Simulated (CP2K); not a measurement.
**TiCo: single point with PBE**

TiCo:

```
Co Ti
1.0
     2.98611    0.00000    0.00000
     0.00000    2.98611    0.00000
     0.00000    0.00000    2.98611
Co Ti
1 1
Direct
  0.50000 0.50000 0.50000
  0.00000 0.00000 0.00000
```

The cell comes from a database or a generator and needn't be the stable form of this composition.

```json
{
  "Program": "CP2K 2026.2",
  "Task": "single point",
  "Functional": "PBE",
  "Potentials or basis": "POTENTIAL_UZH Co GTH-PBE-q17; GTH_POTENTIALS Ti GTH-PBE-q12; TZVP-MOLOPT-PBE-GTH, TZVP-MOLOPT-SR-GTH basis",
  "Density cutoff": "11565 eV",
  "k mesh": "9 × 9 × 9",
  "Occupations": "gaussian, width 0.05 eV",
  "Spin": "collinear spin, ferromagnetic start",
  "Starting moments": "[2.0, 1.0] μB"
}
```

```yaml
Pressure: 0.5 GPa
Net_moment: 0.84 μB per cell
Absolute_moment: 1.23 μB per cell
Site_moments: Co +1.08; Ti -0.23 μB
Mulliken_charges: Co +0.45; Ti -0.45 e
```

Run time: 6.7 min on 1 thread of Arm Neoverse V1, with other jobs on the host, peak memory 0.51 GiB.

Caveat: Mulliken charges move with the basis; the basis of atomic orbitals isn't converged, which shifts pressures, moduli and gaps.
